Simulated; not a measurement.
**Te₂Rh: 15 steps of 2.0 fs from 800 K**

Computed with DFT, PBE, all-electron LAPW, scalar-relativistic.

Command: `dft run input.yaml --threads 2 --pin off --max-ram 6144MiB --backend cpu --events-out ev --progress --plain --runs-dir out` The run took 6.1 min on 2 threads of Intel(R) Xeon(R) 6975P-C (Granite Rapids), on a shared host, peak memory 0.85 GiB.

```yaml
crystal:
  lattice:
    - [3.92, 0.0, 0.0]
    - [-1.96, 3.3948195828, 0.0]
    - [0.0, 0.0, 5.41]
  atoms:
    - { symbol: Te, position: [0.3333333333, 0.6666666667, 0.25] }
    - { symbol: Te, position: [0.6666666667, 0.3333333333, 0.75] }
    - { symbol: Rh, position: [0.0, 0.0, 0.0] }
kpoints:
  mp_grid: { grid: [6, 6, 4] }
scf:
  occupations: { method: fermi_dirac, width: 0.08 }
hamiltonian:
  xc: pbe
  pseudopotentials: { kind: all_electron, lapw: { basis_error: 0.001 } }
output:
  forces: true
  stress: true
md:
  timestep: 2.0
  n_steps: 15
  ensemble: nvt_langevin
  temperature: 800
  initial_velocities: maxwell_boltzmann
  seed: 783754
```

Spin polarisation is left out, and whether a magnetic state lies lower isn't shown here.

No spin–orbit coupling, which matters for the heavy atoms here.

The cell comes from COD entry 9009118, which wasn't checked; take it as a given geometry. Its inner coordinates are ideal values, not refined ones.

Each frame lists Cartesian positions (Å) and forces (eV/Å). Free energies count from the first step, -499957.1555 eV.

Step 0 (t = 0.0 fs): E = 0.0 meV, T = 533 K

```
Te    0.0000    2.2632    1.3525     0.000   0.000   0.316
Te    1.9600    1.1316    4.0575     0.000   0.000  -0.316
Rh    0.0000    0.0000    0.0000     0.000   0.000   0.000
```

Step 1 (t = 2.0 fs): E = +0.8 meV, T = 428 K

```
Te   -0.0038    2.2654    1.3520     0.043  -0.055   0.328
Te    1.9620    1.1358    4.0565     0.004  -0.069  -0.301
Rh    0.0034   -0.0083    0.0023    -0.047   0.124  -0.027
```

Step 2 (t = 4.0 fs): E = +3.3 meV, T = 456 K

```
Te   -0.0067    2.2683    1.3521     0.081  -0.114   0.339
Te    1.9642    1.1399    4.0561     0.006  -0.136  -0.292
Rh    0.0065   -0.0164    0.0045    -0.087   0.251  -0.046
```

Step 3 (t = 6.0 fs): E = +7.6 meV, T = 362 K

```
Te   -0.0086    2.2715    1.3516     0.112  -0.173   0.358
Te    1.9657    1.1439    4.0561     0.009  -0.204  -0.288
Rh    0.0091   -0.0244    0.0070    -0.121   0.376  -0.071
```

Step 4 (t = 8.0 fs): E = +13.6 meV, T = 395 K

```
Te   -0.0101    2.2743    1.3503     0.148  -0.228   0.385
Te    1.9669    1.1473    4.0556     0.017  -0.266  -0.284
Rh    0.0126   -0.0321    0.0095    -0.165   0.495  -0.101
```

Step 5 (t = 10.0 fs): E = +20.6 meV, T = 328 K

```
Te   -0.0117    2.2767    1.3489     0.195  -0.280   0.413
Te    1.9682    1.1498    4.0548     0.031  -0.320  -0.280
Rh    0.0175   -0.0391    0.0119    -0.226   0.600  -0.133
```

Step 6 (t = 12.0 fs): E = +28.0 meV, T = 267 K

```
Te   -0.0128    2.2782    1.3472     0.242  -0.324   0.445
Te    1.9699    1.1515    4.0540     0.042  -0.363  -0.276
Rh    0.0226   -0.0453    0.0144    -0.284   0.687  -0.168
```

Step 7 (t = 14.0 fs): E = +35.4 meV, T = 251 K

```
Te   -0.0135    2.2787    1.3456     0.283  -0.360   0.475
Te    1.9712    1.1532    4.0526     0.053  -0.403  -0.265
Rh    0.0271   -0.0510    0.0175    -0.336   0.763  -0.210
```

Step 8 (t = 16.0 fs): E = +42.9 meV, T = 239 K

```
Te   -0.0136    2.2792    1.3440     0.323  -0.393   0.507
Te    1.9717    1.1549    4.0507     0.068  -0.434  -0.248
Rh    0.0319   -0.0555    0.0211    -0.391   0.827  -0.259
```

Step 9 (t = 18.0 fs): E = +50.9 meV, T = 209 K

```
Te   -0.0135    2.2805    1.3422     0.362  -0.427   0.538
Te    1.9723    1.1569    4.0486     0.080  -0.465  -0.234
Rh    0.0365   -0.0597    0.0241    -0.442   0.892  -0.305
```

Step 10 (t = 20.0 fs):

```
Te   -0.0142    2.2826    1.3412
Te    1.9742    1.1590    4.0468
Rh    0.0401   -0.0640    0.0269
```

Step 11 (t = 22.0 fs): E = +68.9 meV, T = 271 K

```
Te   -0.0156    2.2859    1.3406     0.448  -0.509   0.595
Te    1.9769    1.1605    4.0447     0.078  -0.519  -0.199
Rh    0.0433   -0.0676    0.0303    -0.527   1.029  -0.396
```

Step 12 (t = 24.0 fs): E = +77.7 meV, T = 238 K

```
Te   -0.0173    2.2902    1.3414     0.494  -0.556   0.616
Te    1.9796    1.1609    4.0430     0.073  -0.533  -0.175
Rh    0.0461   -0.0710    0.0336    -0.567   1.089  -0.441
```

Step 13 (t = 26.0 fs): E = +83.4 meV, T = 185 K

```
Te   -0.0188    2.2945    1.3436     0.529  -0.593   0.620
Te    1.9821    1.1606    4.0412     0.067  -0.533  -0.147
Rh    0.0481   -0.0730    0.0363    -0.596   1.127  -0.474
```

Step 14 (t = 28.0 fs): E = +87.3 meV, T = 265 K

```
Te   -0.0198    2.2992    1.3464     0.551  -0.624   0.615
Te    1.9849    1.1604    4.0386     0.057  -0.528  -0.110
Rh    0.0490   -0.0738    0.0388    -0.608   1.152  -0.505
```

Step 15 (t = 30.0 fs): E = +92.2 meV, T = 312 K

```
Te   -0.0206    2.3044    1.3491     0.573  -0.659   0.607
Te    1.9885    1.1598    4.0352     0.044  -0.524  -0.069
Rh    0.0500   -0.0754    0.0409    -0.617   1.183  -0.538
```

(1) Give the energy and forces of step 10.

(2) What is the mean temperature over the last 8 frames?

Results:

(1) E = +59.7 meV, T = 215 K
```
Te   -0.0142    2.2826    1.3412     0.402  -0.466   0.566
Te    1.9742    1.1590    4.0468     0.082  -0.497  -0.220
Rh    0.0401   -0.0640    0.0269    -0.484   0.962  -0.346
```

(2) 242 K; so short a run of so small a cell isn't equilibrated.
